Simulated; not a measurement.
**CrCuO2: which magnetic order is lowest?**

```yaml
crystal:
  lattice:
    - [2.97400, 0.00000, 0.00000]
    - [-1.48700, 2.57556, 0.00000]
    - [0.00000, 0.00000, 11.40000]
  atoms:
    - { symbol: Cr, position: [0.00000, 0.00000, 0.00000] }
    - { symbol: Cr, position: [0.00000, 0.00000, 0.50000] }
    - { symbol: Cu, position: [0.33333, 0.66667, 0.25000] }
    - { symbol: Cu, position: [0.66667, 0.33333, 0.75000] }
    - { symbol: O, position: [0.33333, 0.66667, 0.08810] }
    - { symbol: O, position: [0.66667, 0.33333, 0.58810] }
    - { symbol: O, position: [0.33333, 0.66667, 0.41190] }
    - { symbol: O, position: [0.66667, 0.33333, 0.91190] }
```

Computed with plane-wave PAW DFT: PBE, 420 eV cutoff, 11×11×3 Γ-centred mesh, fermi-dirac occupations of width 0.050 eV. The atoms are fixed and numbered as listed; spin is collinear, without spin-orbit coupling.

The cycle has several fixed points for this cell. Moments (μB):

```tsv
state	Cr1	Cr2	other atoms together	size of the net moment a cell
A	0.00	0.00	0.00	0.00
B	2.40	2.40	0.05	6.00
C	2.39	-2.39	0.00	0.00
```

Site moments are taken in small spheres that don't touch (radius about 0.4 of the atom's shortest bond), so those of the magnetic atoms read low, and they needn't add up to the net moment. State A was run without spin polarisation.

Problem. Which state has the lowest energy at zero smearing, and how far up are the others?

Solution. State C (antiparallel, compensated) comes first by a margin too small to trust; B (parallel moments) lies 0.6 meV above it, A (without moments) lies 336 meV above it, all counted an atom of the cell. The two lowest differ by only 2.4 meV for each atom with a column above, which mesh or functional could overturn.

Problem. How much does the cell gain by forming moments?

Solution. 336 meV an atom of the cell, or 1345 meV for each Cr atom, against state A, which has none. A run without spin would miss this and give wrong energies and forces. That state isn't the paramagnet, which keeps its moments, so this is no ordering energy.

The cell is that of a Crystallography Open Database entry, unchanged.

Caveats: only orders that fit this cell and collinear spins were tried, so the true order may need a larger cell or canted moments; atoms and cell are not relaxed, and each state would relax in its own way; semilocal functionals without U often misplace the states of 3d oxides, halides and chalcogenides; the k mesh is coarse, so differences of a few meV are uncertain where a state is a metal; one start a pattern, so a lower state of the same pattern may exist; the nearest magnetic pairs stand parallel in every state found, so their coupling isn't measured; the nearest magnetic atoms form triangles, which frustrates antiparallel coupling, so the true order may be non-collinear or need another cell.
